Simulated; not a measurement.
Clean, relaxed (111) surface of GaSb, space group F-43m (No. 216) (top face towards +c; atoms held fixed, by place in the list: 1, 2, 3):

```xyz
6
Lattice="4.3213 0.0000 0.0000 -2.1606 3.7423 0.0000 0.0000 0.0000 24.9387" Properties=species:S:1:pos:R:3 pbc="T T T"
Sb    0.0000    0.0000    8.5000
Ga    0.0000    2.4949    9.3821
Sb    0.0000    2.4949   12.0283
Ga    2.1606    1.2474   12.8773
Sb    2.1606    1.2474   15.6261
Ga    0.0000    0.0000   16.4217
```

These are results of DFT PBEsol, scalar-relativistic, plane waves, PAW, not measurements. Cutoff 420 eV; k points 9×9×1 on the computed 6-atom cell (Γ-centred); Gaussian smearing, width 0.10 eV; no spin polarisation. The cell repeats along c with a dipole correction in the vacuum.

CO is put at the top (Ga) at (0.00, 0.00) site, one adsorbate per 16.2 Å², and relaxed. E_ads counts from the clean slab and the free adsorbate (spin-polarised where it has unpaired electrons); negative means bound. Heights count from the highest slab atom after relaxation. Bonded neighbours lie within 1.25 times the sum of covalent radii (1.35 for H) and, on that scale, within 12 % of the closest. With the adsorbate the cell is lengthened along c to keep the vacuum.

Problem. How strongly does it bind, and where does its anchoring atom end?

Solution. -0.38 eV; at (0.00, 0.00), 1 bonded neighbour (Ga).

Problem. How high does its anchoring atom sit over the highest slab atom, and what is the shortest contact with the surface?

Solution. 2.00 Å; C–Ga 2.00 Å.

Problem. The clean face has a work function of 3.71 eV. How does the adsorbate change it?

Solution. By +0.01 eV.

Problem. Does the adsorbate stay in one piece?

Solution. Yes.

Each end is the local minimum or symmetric point that its start leads to. Where slab atoms move by over 1 Å the face has restacked or been rebuilt, which that row's energy includes. The slab is only 7.9 Å thick, so the energies aren't converged with thickness.

For at least one of the starts the bottom face's work function also shifts by over 0.1 eV: the slab is too thin to screen the adsorbate, so the work functions aren't converged with thickness.

Wall time of the runs, where recorded: PBEsol cell relaxation (2 atoms), 30 s on one thread; PBEsol relaxation (4 runs, 2 to 8 atoms), 42 s to 3.7 min each on 1 to 2 threads. They ran on Arm Neoverse V1 or Arm Neoverse V2 (where recorded). Launch command of the longest: `dft run input.yaml --threads 2 --pin off --max-ram 5120MiB --backend cpu --events-out ev --progress --plain --runs-dir out`. The times give a sense of scale, and aren't a controlled comparison. Some hosts were shared with other jobs. The program was a development build.
